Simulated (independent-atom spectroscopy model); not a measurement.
## CsAg₃S₂: calculated X-ray and electron spectroscopy data

Density 5.981 g/cm³ (from a cell in the Crystallography Open Database); formula mass 521 g/mol; mass fractions Cs 25.5 %, Ag 62.2 %, S 12.3 %.

**X-ray fluorescence.** Calculated with the Sherman equation for a thick sample under monochromatic light: primary fluorescence only, ideal detector. Only a fixed set of main lines is modelled (Kα, Kβ; from Sc Lℓ, Lη, Lα, Lβ1-4,6,15, Lγ1-3; from Gd Mα and Mβ, which are rough), and Siegbahn partners within 80 eV are merged at their weighted mean. Lines under 1 keV or 0.3 % are left out.

Conditions: 15 keV photons, incidence 45°, take-off 45° from the surface.

```
energy (keV)  assignment  relative intensity  depth (μm)
       2.307     S Kα1,2                15.3         1.1
       2.464     S Kβ1,3                 1.1         1.3
       2.634       Ag Lℓ                 2.8         1.2
       2.806       Ag Lη                 1.0         1.4
       2.984    Ag Lα1,2               100.0         1.6
       3.151      Ag Lβ1                44.8         1.8
       3.223    Ag Lβ3,4                22.8         1.9
       3.256      Ag Lβ6                0.87         1.9
       3.348   Ag Lβ2,15                12.0         2.1
       3.520      Ag Lγ1                 2.8         1.2
       3.747    Ag Lγ2,3                 2.4         1.1
       3.795       Cs Lℓ                 2.4         1.1
       4.142       Cs Lη                 1.1         1.2
       4.285    Cs Lα1,2                74.1         1.4
       4.620      Cs Lβ1                51.3         1.6
       4.690    Cs Lβ3,4                29.2         1.7
       4.781      Cs Lβ6                0.82         1.8
       4.935   Cs Lβ2,15                15.9         1.9
       5.281      Cs Lγ1                 9.3         1.9
       5.549    Cs Lγ2,3                 7.6         2.0
```

The depth is the 1/e sampling depth of each line in this geometry.

**Electron-excited X-ray lines.** Calculated thin-foil intensities (RBEB ionisation, xraylib yields and rates) for an ideal detector. Only a fixed set of main lines is modelled (Kα, Kβ; from Sc Lℓ, Lη, Lα, Lβ1-4,6,15, Lγ1-3; from Gd Mα and Mβ, which are rough), and Siegbahn partners within 80 eV are merged at their weighted mean. Lines under 0.5 % are left out.

Conditions: 120 keV beam, spectrum up to 10 keV.

| energy (keV) | assignment | relative intensity |
| --- | --- | --- |
| 2.307 | S Kα1,2 | 61.5 |
| 2.464 | S Kβ1,3 | 3.8 |
| 2.634 | Ag Lℓ | 3.7 |
| 2.806 | Ag Lη | 1.1 |
| 2.984 | Ag Lα1,2 | 100.0 |
| 3.151 | Ag Lβ1 | 37.9 |
| 3.223 | Ag Lβ3,4 | 9.3 |
| 3.256 | Ag Lβ6 | 0.71 |
| 3.348 | Ag Lβ2,15 | 9.1 |
| 3.520 | Ag Lγ1 | 3.5 |
| 3.747 | Ag Lγ2,3 | 1.7 |
| 3.795 | Cs Lℓ | 1.1 |
| 4.285 | Cs Lα1,2 | 29.5 |
| 4.620 | Cs Lβ1 | 13.1 |
| 4.690 | Cs Lβ3,4 | 5.2 |
| 4.935 | Cs Lβ2,15 | 4.5 |
| 5.281 | Cs Lγ1 | 2.0 |
| 5.549 | Cs Lγ2,3 | 1.2 |

**Photoelectron survey.** Peak areas are calculated for a homogeneous solid (computed cross sections, dipole angular factors, TPP-2M paths, tabulated binding energies of the elements, no chemical shifts). The TPP-2M gap parameter is set to 0, which shortens the paths if the solid is an insulator. At this photon energy non-dipole terms are ignored and TPP-2M is extrapolated. Listed are full shells bound by more than 14 eV, with kinetic energy above 150 eV and area above 1 % of the strongest (a doublet is listed only if both partners pass the cuts on binding and kinetic energy, and then whole if its stronger partner passes 1 %); Auger lines and the 2s levels of N, O and F are left out, and shallow levels are bands in real solids.

Conditions: photon energy 2984.3 eV, 54.7° between source and analyser.

```
binding energy (eV)  assignment  relative intensity
               22.7       Cs 5s                 1.0
               58.3    Ag 4p3/2                18.8
               63.7    Ag 4p1/2                10.1
               77.5    Cs 4d5/2                 9.1
               79.8    Cs 4d3/2                 6.5
               97.0       Ag 4s                10.7
              161.3    Cs 4p3/2                12.5
              162.5     S 2p3/2                 4.4
              163.6     S 2p1/2                 2.3
              172.4    Cs 4p1/2                 6.6
              230.9        S 2s                11.0
              232.3       Cs 4s                 5.9
              368.3    Ag 3d5/2                65.0
              374.0    Ag 3d3/2                45.5
              573.0    Ag 3p3/2               100.0
              603.8    Ag 3p1/2                52.5
              719.0       Ag 3s                44.6
              726.6    Cs 3d5/2                48.8
              740.5    Cs 3d3/2                34.3
             1003.0    Cs 3p3/2                47.2
             1071.0    Cs 3p1/2                23.9
             1211.0       Cs 3s                17.3
             2472.0        S 1s                51.6
```
